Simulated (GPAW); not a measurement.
## PbSe (Clausthalite): relaxation of cell and atoms with PBEsol

PbSe (Clausthalite):

```
Pb Se
1.0
     0.00000    3.06065    3.06065
     3.06065    0.00000    3.06065
     3.06065    3.06065    0.00000
Pb Se
1 1
Direct
  0.00000 0.00000 0.00000
  0.50000 0.50000 0.50000
```

| Item | Value |
| --- | --- |
| Program | GPAW 26.7.0 |
| Task | relaxation of cell and atoms |
| Functional | PBEsol |
| Potentials or basis | PAW data sets generated in the run's folder for this functional |
| Cutoff | 600 eV |
| Basis | pw |
| k mesh | 8 × 8 × 8 |
| Occupations | fermi-dirac, width 0.05 eV |
| Spin | no spin polarisation |
| Target pressure | 2 GPa |
| Maxiter | 150 |
| Optimizer | BFGS |
| Fmax | 0.02 eV/Å |
| Max steps | 60 |
| Target pressure | 2 GPa |
| Convergence | density=1e-05 forces=0.0001 |

| Quantity | Value |
| --- | --- |
| Relaxed volume | 27.25 Å³/atom |
| Relaxed cell | a = 4.256 Å, b = 4.256 Å, c = 4.256 Å, α = 60.00°, β = 60.00°, γ = 60.00° |
| Space group after relaxing (to 0.05 Å) | Fm-3m (No. 225) |
| Energy change on relaxing (the enthalpy is what falls) | +5.8 meV/atom |
| Ionic steps | 3 |
| Pressure after relaxing | 2.1 GPa |
| Band gap on the k mesh | 0.03 eV, direct |

The path:
| step | energy change (eV) | largest force (eV/Å) | pressure (GPa) | volume (Å³) |
| --- | --- | --- | --- | --- |
| 1 | 0.0000 | 0.0000 | -0.72 | 57.34 |
| 2 | -0.0016 | 0.0000 | -0.18 | 56.75 |
| 3 | 0.0117 | 0.0000 | 2.11 | 54.49 |

Final structure:
```xyz
2
Lattice="0.0000 3.0091 3.0091 3.0091 0.0000 3.0091 3.0091 3.0091 0.0000" Properties=species:S:1:pos:R:3 pbc="T T T"
Pb    0.0000    0.0000    0.0000
Se    3.0091    3.0091    3.0091
```

Levels at points of the mesh, in eV from the valence-band top:
```
           k point  band 6  band 7  band 8  band 9  band 10  band 11  band 12  band 13  band 14  band 15
(0.00, 0.00, 0.00)  -14.10   -6.24   -2.18   -2.18    -2.18     4.71     4.71     4.71     6.29     6.29
(0.50, 0.50, 0.00)  -12.45   -7.48   -5.53   -3.64    -3.64     3.31     5.70     5.70     6.15    11.38
(0.50, 0.50, 0.50)  -12.91   -9.14   -1.72   -1.72     0.00     0.03     1.45     1.45     8.42    10.07
```

Wall time 61 s on 1 thread of Arm Neoverse V1, with other jobs on the host, peak memory 0.2 GiB.

Caveat: the real-space grid changes only in steps as the cell moves; spin-orbit coupling is left out, which as a rule narrows the gap of such compounds by several tenths of an eV. A k mesh can miss the band edges.
